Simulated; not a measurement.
# TaSeS (P3m1): further runs

The runs below take TaSeS through relaxation of cell and atoms, with PBEsol, PBEsol+D3(BJ), PBEsol+D3(BJ)-ATM.

All numbers are computed with an electronic-structure code; they aren't measurements. Logs are shortened: lines on timing, memory, paths and dates and some standing lists are left out, and cuts for length are marked.

## 1. The crystal as given

The structure is trigonal, space group P3m1 (No. 156). The conventional cell has a = 3.433 Å, b = 3.433 Å, c = 6.400 Å, α = 90.00°, β = 90.00°, γ = 120.00°. Around Ta (site symmetry 3m) lie 3 S at 2.49 Å and 3 Se at 2.62 Å. Around Se (site symmetry 3m) lie 3 Ta at 2.62 Å. Around S (site symmetry 3m) lie 3 Ta at 2.49 Å.

The cell comes from a database or a generator and needn't be the stable form of this composition.

## 2. Relaxation of cell and atoms, PBEsol

Contents of input.yaml:

```yaml
crystal:
  lattice:
    - [3.4333277683, 0.0, 0.0]
    - [-1.7166638842, 2.9733490669, 0.0]
    - [0.0, 0.0, 6.39995]
  atoms:
    - { symbol: Ta, position: [0.0, 0.0, 0.010597] }
    - { symbol: Se, position: [0.6666666667, 0.3333333333, 0.743908] }
    - { symbol: S, position: [0.3333333333, 0.6666666667, 0.245495] }
hamiltonian:
  xc: pbesol
  pseudopotentials: { kind: paw }
kpoints:
  mp_grid: { grid: [9, 9, 4] }
scf:
  occupations: { method: fermi_dirac, width: 0.05 }
output:
  forces: true
  stress: true
  eigenvalues: true
relax:
  f_tol: 0.01
  max_steps: 40
  cell: { stress_tol: 0.05 }
```

Potentials or basis: built-in PAW.

Command:

```
> dft run input.yaml --threads 2 --pin off --max-ram 5632MiB --backend cpu --events-out ev --progress --plain --runs-dir out
```

Standard output:

```text
Warning: RAYON_NUM_THREADS=2 ignored (pool sized by the plan → 2); use --threads N
Engine: dft, x86_64-unknown-linux-gnu
Pseudopotentials: kind: paw
Pseudopotential: Ta, paw, valence charge 13, recommended cutoff 420 eV (normal), Ta.paw
Pseudopotential: Se, paw, valence charge 16, recommended cutoff 420 eV (normal), Se.paw
Pseudopotential: S, paw, valence charge 6, recommended cutoff 420 eV (normal), S.paw
Functional definition: PBEsol
  exchange = pbesol_x
  correlation = pbesol_c
Crystal: 3 atoms, lattice volume = 65.334 Å³
Basis set: ecut = 420 eV, 1305 PW (Γ), exchange–correlation on 48×48×90 points (8 copies of the dense FFT grid, shifted against one another)
Bands: 22, of which v1, the nominal top of the filled ones, is band 18 counted from 1 (17 counted from 0)
Symmetry: 6 space group operations
Space group: P3m1 (ITA 156), of the structure as read, at distance tolerance 4.0e-5 Å
k-points: 43 of 324 (time reversal used)
Non-local potential: Ta, projectors of the file, l = 0: 3, l = 1: 2, l = 2: 2, l = 3: 1
Non-local potential: Se, projectors of the file, l = 0: 2, l = 1: 2, l = 2: 3, l = 3: 1
Non-local potential: S, projectors of the file, l = 0: 2, l = 1: 2, l = 2: 2
PAW form: soft (Blöchl's): semilocal exchange-correlation on the pseudo side does not see the compensation charge
PAW frozen core: Ta, regenerated for the run's functional, and the local potential with it (the file was generated under x = pbe(κ = 0.804, μ = 0.2195149727645171), c = pbe(β = 0.06672455060314922))
PAW frozen core: Se, regenerated for the run's functional, and the local potential with it (the file was generated under x = pbe(κ = 0.804, μ = 0.2195149727645171), c = pbe(β = 0.06672455060314922))
PAW frozen core: S, regenerated for the run's functional, and the local potential with it (the file was generated under x = pbe(κ = 0.804, μ = 0.2195149727645171), c = pbe(β = 0.06672455060314922))
PAW one-centre angular grid: Ta, 590 points (default); XC on 64 Gauss nodes
PAW one-centre angular grid: Se, 590 points (default); XC on 64 Gauss nodes
PAW one-centre angular grid: S, 110 points (default); XC on 64 Gauss nodes
Initial density: superposition of atomic densities (neutral atoms: chi_scale 0, normalization atom), corrected by the library's trained network
Initial wavefunctions: pseudopotential atomic-orbital guess
Functional: x = pbesol(κ = 0.804, μ = 0.12345679012345678), c = pbesol(β = 0.046)
SCF iter   1: F=—  HF=-16118.419352 eV  |F-HF|=—  |Δ(HF+E_count)|=         —  Δρ=4.15e-3  dr2=1.99e-2  ethr=1.77e-3  ⟨swp⟩=5.9  Hψ=4515  notcnv=0
preconditioner: auto → LDOS  [metal: Δε(μ)=0.029 eV  Ē_g=8.342 eV  σ=0.050 eV  W_gap=0.14  n_scr=22 (ndim 8)  ℏωp=18.9 eV  f_vac=0.045  D(μ)=2.03/eV (n_scr^D=22)  β→1.0]
SCF iter   2: F=—  HF=-16118.416659 eV  |F-HF|=—  |Δ(HF+E_count)|=   2.69e-3  Δρ=1.58e-3  dr2=1.30e-3  ethr=5.68e-5  ⟨swp⟩=2.5  Hψ=2007  notcnv=0
SCF iter   3: F=—  HF=-16118.416190 eV  |F-HF|=—  |Δ(HF+E_count)|=   4.69e-4  Δρ=5.78e-4  dr2=3.84e-4  ethr=3.71e-6  ⟨swp⟩=2.0  Hψ=1659  notcnv=0
SCF iter   4: F=—  HF=-16118.416050 eV  |F-HF|=—  |Δ(HF+E_count)|=   1.40e-4  Δρ=2.42e-4  dr2=7.27e-5  ethr=1.10e-6  ⟨swp⟩=2.0  Hψ=1641  notcnv=0
SCF iter   5: F=—  HF=-16118.416036 eV  |F-HF|=—  |Δ(HF+E_count)|=   1.35e-5  Δρ=5.17e-5  dr2=2.96e-6  ethr=2.08e-7  ⟨swp⟩=2.0  Hψ=1245  notcnv=0
SCF iter   6: F=—  HF=-16118.416036 eV  |F-HF|=—  |Δ(HF+E_count)|=   5.85e-7  Δρ=1.11e-5  dr2=1.09e-7  ethr=8.45e-9  ⟨swp⟩=2.3  Hψ=1451  notcnv=0
SCF iter   7: F=-16118.416036 eV  HF=-16118.416036 eV  |F-HF|=1.28e-9  |Δ(HF+E_count)|=   8.86e-9  Δρ=2.75e-6  dr2=5.11e-9  ethr=2.86e-10  ⟨swp⟩=4.8  Hψ=3165  notcnv=0
SCF 1 converged in 7 iterations: F = -16118.416036 eV  dr2 = 5.11e-9
relax step   1: F+E_penalty+E_count = -16118.41603563 eV  Δ(F+E_penalty+E_count) = +0.000e0 eV  max|allowed force component| = 4.253e-1 eV/Å  Δτ_max = 0.0000 Å  P = -4.379 GPa  Ω = 65.334 Å³  (7 SCF iters, dr2 threshold 1.00e-7 eV, accepted)
Crystal: 3 atoms, lattice volume = 59.437 Å³
Basis set: ecut = 420 eV, 1185 PW (Γ), exchange–correlation on 48×48×90 points (8 copies of the dense FFT grid, shifted against one another)
Initial density: handed on by an earlier stage of this run
Initial wavefunctions: those handed on with the density
iter 1 solved again at ethr=1.78e-3 eV; its pass at ethr=3.10e-3 eV (dr2=6.23e-1 eV) is discarded
SCF iter   1: F=—  HF=-16118.520963 eV  |F-HF|=—  |Δ(HF+E_count)|=         —  Δρ=1.48e-2  dr2=6.24e-1  ethr=1.78e-3  ⟨swp⟩=1.0  Hψ=5238  notcnv=0
preconditioner: auto → LDOS  [metal: Δε(μ)=0.058 eV  Ē_g=8.700 eV  σ=0.050 eV  W_gap=0.28  n_scr=22 (ndim 8)  ℏωp=19.9 eV  f_vac=0.018  D(μ)=1.54/eV (n_scr^D=4)  β→1.0]
SCF iter   2: F=—  HF=-16118.461521 eV  |F-HF|=—  |Δ(HF+E_count)|=   5.94e-2  Δρ=9.50e-3  dr2=1.98e-1  ethr=1.78e-3  ⟨swp⟩=2.9  Hψ=1489  notcnv=0
SCF iter   3: F=—  HF=-16118.424002 eV  |F-HF|=—  |Δ(HF+E_count)|=   3.75e-2  Δρ=1.71e-3  dr2=3.50e-3  ethr=5.66e-4  ⟨swp⟩=2.4  Hψ=1548  notcnv=0  defer=2
SCF iter   4: F=—  HF=-16118.423194 eV  |F-HF|=—  |Δ(HF+E_count)|=   8.09e-4  Δρ=4.38e-4  dr2=1.30e-4  ethr=1.00e-5  ⟨swp⟩=2.0  Hψ=1334  notcnv=0  defer=2
SCF iter   5: F=—  HF=-16118.423155 eV  |F-HF|=—  |Δ(HF+E_count)|=   3.85e-5  Δρ=7.00e-5  dr2=2.77e-6  ethr=3.72e-7  ⟨swp⟩=2.1  Hψ=1248  notcnv=0  defer=2
SCF iter   6: F=-16118.423155 eV  HF=-16118.423155 eV  |F-HF|=9.37e-8  |Δ(HF+E_count)|=   4.22e-8  Δρ=1.81e-5  dr2=1.83e-7  ethr=8.57e-10  ⟨swp⟩=7.2  Hψ=4669  notcnv=0
SCF 2 converged in 6 iterations: F = -16118.423155 eV  dr2 = 1.83e-7
relax step   2: F+E_penalty+E_count = -16118.42315520 eV  Δ(F+E_penalty+E_count) = -7.120e-3 eV  max|allowed force component| = 6.520e-1 eV/Å  Δτ_max = 0.0404 Å  P = +4.340 GPa  Ω = 59.437 Å³  energy of the carried Pulay correction = +9.453e-4 eV  (6 SCF iters, dr2 threshold 3.00e-7 eV, accepted)
Crystal: 3 atoms, lattice volume = 61.395 Å³
Basis set: ecut = 420 eV, 1209 PW (Γ), exchange–correlation on 48×48×90 points (8 copies of the dense FFT grid, shifted against one another)
iter 1 solved again at ethr=3.05e-4 eV; its pass at ethr=3.10e-3 eV (dr2=1.07e-1 eV) is discarded
SCF iter   1: F=—  HF=-16118.476084 eV  |F-HF|=—  |Δ(HF+E_count)|=         —  Δρ=6.28e-3  dr2=1.07e-1  ethr=3.05e-4  ⟨swp⟩=1.0  Hψ=5144  notcnv=0
preconditioner: auto → LDOS  [metal: Δε(μ)=0.020 eV  Ē_g=8.686 eV  σ=0.050 eV  W_gap=0.10  n_scr=22 (ndim 8)  ℏωp=19.5 eV  f_vac=0.024  D(μ)=1.78/eV (n_scr^D=10)  β→1.0]
SCF iter   2: F=—  HF=-16118.462259 eV  |F-HF|=—  |Δ(HF+E_count)|=   1.38e-2  Δρ=3.61e-3  dr2=1.76e-2  ethr=3.05e-4  ⟨swp⟩=2.8  Hψ=1460  notcnv=0
SCF iter   3: F=—  HF=-16118.459341 eV  |F-HF|=—  |Δ(HF+E_count)|=   2.92e-3  Δρ=8.31e-4  dr2=1.18e-3  ethr=5.02e-5  ⟨swp⟩=2.0  Hψ=1419  notcnv=0
[... 21 lines left out ...]
SCF iter   3: F=—  HF=-16118.461986 eV  |F-HF|=—  |Δ(HF+E_count)|=   4.36e-4  Δρ=1.21e-4  dr2=1.42e-5  ethr=4.78e-6  ⟨swp⟩=2.0  Hψ=1286  notcnv=0
SCF iter   4: F=—  HF=-16118.461967 eV  |F-HF|=—  |Δ(HF+E_count)|=   1.92e-5  Δρ=2.79e-5  dr2=5.32e-7  ethr=4.06e-8  ⟨swp⟩=2.0  Hψ=1275  notcnv=0
SCF iter   5: F=-16118.461967 eV  HF=-16118.461967 eV  |F-HF|=1.85e-8  |Δ(HF+E_count)|=   3.57e-8  Δρ=5.83e-6  dr2=1.89e-8  ethr=6.02e-10  ⟨swp⟩=5.9  Hψ=4233  notcnv=0
SCF 5 converged in 5 iterations: F = -16118.461967 eV  dr2 = 1.89e-8
relax step   5: F+E_penalty+E_count = -16118.46196672 eV  Δ(F+E_penalty+E_count) = -4.551e-4 eV  max|allowed force component| = 7.433e-3 eV/Å  Δτ_max = 0.0154 Å  P = +0.060 GPa  Ω = 60.025 Å³  energy of the carried Pulay correction = +8.470e-4 eV  (5 SCF iters, dr2 threshold 2.11e-7 eV, accepted)
Crystal: 3 atoms, lattice volume = 60.181 Å³
iter 1 solved again at ethr=7.92e-7 eV; its pass at ethr=3.10e-3 eV (dr2=2.77e-4 eV) is discarded
SCF iter   1: F=—  HF=-16118.462054 eV  |F-HF|=—  |Δ(HF+E_count)|=         —  Δρ=4.24e-4  dr2=2.74e-4  ethr=7.92e-7  ⟨swp⟩=2.0  Hψ=4874  notcnv=0
preconditioner: auto → LDOS  [metal: Δε(μ)=0.048 eV  Ē_g=8.643 eV  σ=0.050 eV  W_gap=0.24  n_scr=22 (ndim 8)  ℏωp=19.7 eV  f_vac=0.015  D(μ)=1.74/eV (n_scr^D=10)  β→1.0]
SCF iter   2: F=—  HF=-16118.462030 eV  |F-HF|=—  |Δ(HF+E_count)|=   2.41e-5  Δρ=2.94e-4  dr2=1.27e-4  ethr=7.84e-7  ⟨swp⟩=2.0  Hψ=1581  notcnv=0
SCF iter   3: F=—  HF=-16118.461998 eV  |F-HF|=—  |Δ(HF+E_count)|=   3.16e-5  Δρ=3.51e-5  dr2=1.34e-6  ethr=3.62e-7  ⟨swp⟩=2.0  Hψ=1260  notcnv=0
SCF iter   4: F=—  HF=-16118.461976 eV  |F-HF|=—  |Δ(HF+E_count)|=   2.20e-5  Δρ=8.20e-6  dr2=5.36e-8  ethr=3.84e-9  ⟨swp⟩=2.0  Hψ=1290  notcnv=0
SCF iter   5: F=-16118.461976 eV  HF=-16118.461976 eV  |F-HF|=3.15e-9  |Δ(HF+E_count)|=   1.18e-9  Δρ=1.94e-6  dr2=2.55e-9  ethr=7.54e-11  ⟨swp⟩=5.4  Hψ=3855  notcnv=0
SCF 6 converged in 5 iterations: F = -16118.461976 eV  dr2 = 2.55e-9
relax step   6: F+E_penalty+E_count = -16118.46197590 eV  Δ(F+E_penalty+E_count) = -9.184e-6 eV  max|allowed force component| = 1.983e-3 eV/Å  Δτ_max = 0.0040 Å  P = -0.000 GPa  Ω = 60.181 Å³  energy of the carried Pulay correction = +8.211e-4 eV  (5 SCF iters, dr2 threshold 2.64e-8 eV, accepted)
Initial wavefunctions: pseudopotential atomic-orbital guess (no wavefunctions were taken with the density)
iter 1 solved again at ethr=8.24e-8 eV; its pass at ethr=3.10e-3 eV (dr2=2.88e-5 eV) is discarded
SCF iter   1: F=—  HF=-16118.461358 eV  |F-HF|=—  |Δ(HF+E_count)|=         —  Δρ=7.13e-5  dr2=3.46e-7  ethr=8.24e-8  ⟨swp⟩=3.0  Hψ=6899  notcnv=0
preconditioner: auto → LDOS  [metal: Δε(μ)=0.048 eV  Ē_g=8.641 eV  σ=0.050 eV  W_gap=0.24  n_scr=22 (ndim 8)  ℏωp=19.7 eV  f_vac=0.015  D(μ)=1.74/eV (n_scr^D=10)  β→1.0]
SCF iter   2: F=—  HF=-16118.461337 eV  |F-HF|=—  |Δ(HF+E_count)|=   2.09e-5  Δρ=1.03e-5  dr2=1.13e-7  ethr=9.88e-10  ⟨swp⟩=2.0  Hψ=1708  notcnv=0
SCF iter   3: F=—  HF=-16118.461337 eV  |F-HF|=—  |Δ(HF+E_count)|=   1.92e-7  Δρ=4.99e-6  dr2=1.16e-8  ethr=3.23e-10  ⟨swp⟩=2.0  Hψ=1664  notcnv=0
SCF iter   4: F=—  HF=-16118.461337 eV  |F-HF|=—  |Δ(HF+E_count)|=   4.18e-9  Δρ=8.87e-7  dr2=1.91e-10  ethr=3.33e-11  ⟨swp⟩=2.0  Hψ=1654  notcnv=0
SCF iter   5: F=-16118.461337 eV  HF=-16118.461337 eV  |F-HF|=1.82e-12  |Δ(HF+E_count)|=  6.55e-11  Δρ=1.18e-7  dr2=3.40e-12  ethr=1.00e-12  ⟨swp⟩=6.8  Hψ=4884  notcnv=0
SCF 7 converged in 5 iterations: F = -16118.461337 eV  dr2 = 3.40e-12
relax step   7: F+E_penalty+E_count = -16118.46133725 eV  Δ(F+E_penalty+E_count) = +6.387e-4 eV  max|allowed force component| = 2.194e-3 eV/Å  Δτ_max = 0.0000 Å  P = -0.009 GPa  Ω = 60.181 Å³  stress off target by 9.39e-3 GPa  SCF on the basis re-selected at this cell (its energy is not comparable with the rows above)  (5 SCF iters)
basis re-selected at this cell: Δ(F+E_penalty+E_count) = +6.387e-4 eV, ΔP = -0.009 GPa vs the last step (what re-selecting the basis moved, of the pressure what is left beyond the Pulay correction that the steps carried, after the strain that the cell walked since its last selection, with what the two solves' SCF thresholds leave and, on support functions, any second-order correction that the steps lacked; it is no measure of the basis error at this ecutwfc). This SCF's stress stands 9.39e-3 GPa from its target on what of the cell is left free (relax.cell.stress_tol is 5.00e-2 GPa) and its largest allowed force component is 2.19e-3 eV/Å (relax.f_tol is 1.00e-2 eV/Å): within both
SCF converged after 5 iterations
Free energy (F): -16118.461337 eV
Harris-Foulkes:  -16118.461337 eV  (|F-HF|=1.82e-12)
Internal energy: -16118.447643 eV  (E = F + TS)
E sigma→0 (E₀):  -16118.454490 eV
Entropy (-TS):   -0.013694 eV (-4.565 meV/atom)
Fermi energy:    11.447597 eV
--- Per-component energies (eV) ---
  E_band       = -525.352021
  E_kinetic    = 592.536762
  E_local      = -3727.236781  (includes V_loc(G=0)·N_el)
  E_nonlocal   = -546.982979
  E_hartree    = 1724.618111
  E_xc         = -417.333830
  E_vxc        = -390.440920  (∫ρ·V_xc dr)
  E_paw        = -10724.538322  (= ΣΔE_a)
  E_vpaw       = 97.536171  (= ΣTr[D̂ρ^β])
  E_aug_tail   = -0.000444  (compensation charges beyond the density's cutoff)
  E_ewald      = -3020.794206
  E_core_change = 1.284046  (= ΣΔE_core)
  E_smearing   = -0.013694  (= −TS)
  E_closure    = -0.000000  (closes the sum)
  Σ components = -16118.461337   (vs F -16118.461337, Δ=0.00e0)
--- Forces (eV/Å), atoms counted from 1 ---
  atom   1  Ta    -0.00000000    -0.00000000    -0.00127994
  atom   2  Se     0.00000000     0.00000000    -0.00091459
  atom   3  S     -0.00000000    -0.00000000     0.00219355
  max |Σ_I F_I| component: 9.80e-7 eV/Å
--- Stress (GPa, compression-positive) ---
       -0.009387      -0.000000      -0.000000
        0.000000      -0.009387       0.000000
       -0.000000       0.000000      -0.007637
  P = ⅓ Tr σ = -0.0088 GPa (-0.088 kbar)
--- Band table (eV; the first three rows and the last of 43) ---
  k-point 0: bands = ["-57.1576", "-36.3760", "-36.3760", "-36.3661", "-36.3661", "-36.3608", "-23.6368", "-23.6072", "-23.6072", "-3.5355", "-1.7646", "4.5015", "7.9487", "7.9487", "10.2220", "11.3485", "11.3797", "11.3797", "11.7027", "11.7027", "15.3211", "15.3211"]
  k-point 1: bands = ["-57.1576", "-36.3760", "-36.3760", "-36.3661", "-36.3661", "-36.3608", "-23.6369", "-23.6072", "-23.6072", "-3.3977", "-2.0171", "5.0376", "7.9659", "7.9659", "8.9073", "11.2903", "11.2903", "11.6865", "11.6865", "12.0732", "15.5364", "15.5364"]
  k-point 2: bands = ["-57.1577", "-36.3760", "-36.3760", "-36.3661", "-36.3661", "-36.3608", "-23.6369", "-23.6072", "-23.6072", "-3.1977", "-2.3230", "5.8563", "7.7102", "7.9836", "7.9836", "11.2045", "11.2045", "11.6714", "11.6714", "12.3817", "15.7610", "15.7610"]
  k-point 42: bands = ["-57.1445", "-36.3751", "-36.3747", "-36.3664", "-36.3660", "-36.3591", "-23.7966", "-23.7927", "-23.5745", "-1.3701", "-1.3480", "6.1069", "6.2212", "6.2289", "7.6043", "8.0520", "8.0852", "12.5842", "12.6521", "13.0138", "16.3882", "16.6611"]
--- Relaxed structure (6 steps of the walk, 6 accepted, 1 SCFs on fresh bases) ---
  F+E_penalty+E_count = -16118.46133725 eV   max|allowed force component| = 2.194e-3 eV/Å   (the final SCF, on the basis selected at the relaxed cell)
  cell:  # Å, volume = 60.1806 Å³
    - [3.372714954019278, 2.835799765482006e-11, 2.1890141724813644e-34]
    - [-1.6863574770341976, 2.9208568298901807, 6.488460443940483e-34]
    - [4.080467172977899e-34, 1.632186869191161e-33, 6.108948881799978]
  atoms:
    - { symbol: Ta, position: [6.725050263634225e-34, 2.2310729577828414e-34, 0.010580224623886945] }
    - { symbol: Se, position: [0.6666666666666667, 0.33333333333333326, 0.7326626028888326] }
    - { symbol: S, position: [0.3333333333333333, 0.6666666666666665, 0.2567571724872804] }
```

Wall time 48 s (2 threads of Intel Xeon at 2.50GHz (Skylake/Cascade Lake), shared host); peak memory 0.45 GiB.

Results:

- Free energy: -16118.4613 eV
- Relaxed volume: 20.06 Å³/atom
- Relaxed cell: a = 3.373 Å, b = 3.373 Å, c = 6.109 Å, α = 90.00°, β = 90.00°, γ = 120.00°
- Space group after relaxing (to 0.05 Å): P3m1 (No. 156)
- Energy gained by relaxing: 15.1 meV/atom
- Ionic steps: 7
- Pressure after relaxing: 0.0 GPa
- Band gap on the k mesh: none (metal or under the smearing width)

Forces on the atoms (eV/Å):
```
Ta   0.000  0.000 -0.001
Se   0.000  0.000 -0.001
S    0.000  0.000  0.002
```

Step by step:
```
step  energy change (eV)  largest force (eV/Å)  volume (Å³)
   1              0.0000                0.4253        65.33
   2             -0.0071                0.6520        59.44
   3             -0.0431                0.0358        61.39
   4             -0.0455                0.0065        60.61
   5             -0.0459                0.0074        60.02
   6             -0.0459                0.0020        60.18
   7             -0.0453                0.0022        60.18
```

Final structure:
```xyz
3
Lattice="3.3727 0.0000 0.0000 -1.6864 2.9209 0.0000 0.0000 0.0000 6.1089" Properties=species:S:1:pos:R:3 pbc="T T T"
Ta    0.0000    0.0000    0.0646
Se    1.6864    0.9736    4.4758
S     0.0000    1.9472    1.5685
```

Levels at points of the mesh, in eV from the Fermi level:
| k point | band 16 | band 17 | band 18 | band 19 | band 20 | band 21 |
| --- | --- | --- | --- | --- | --- | --- |
| (0.00, 0.00, 0.00) | -0.10 | -0.07 | -0.07 | 0.26 | 0.26 | 3.87 |
| (0.00, 0.00, -0.50) | -0.24 | -0.24 | 0.22 | 0.22 | 0.93 | 4.31 |

Caveat: the plane-wave basis is chosen anew once the cell has moved, so the energies of steps on either side of that aren't comparable; this functional lacks dispersion, which binds the layers, so the pressure and a relaxed spacing across them are unreliable; the PAW data sets come from PBE, with cores solved anew for the run's functional, which leaves a small shift of forces and pressure.

(Continued in part 2 of 2.)
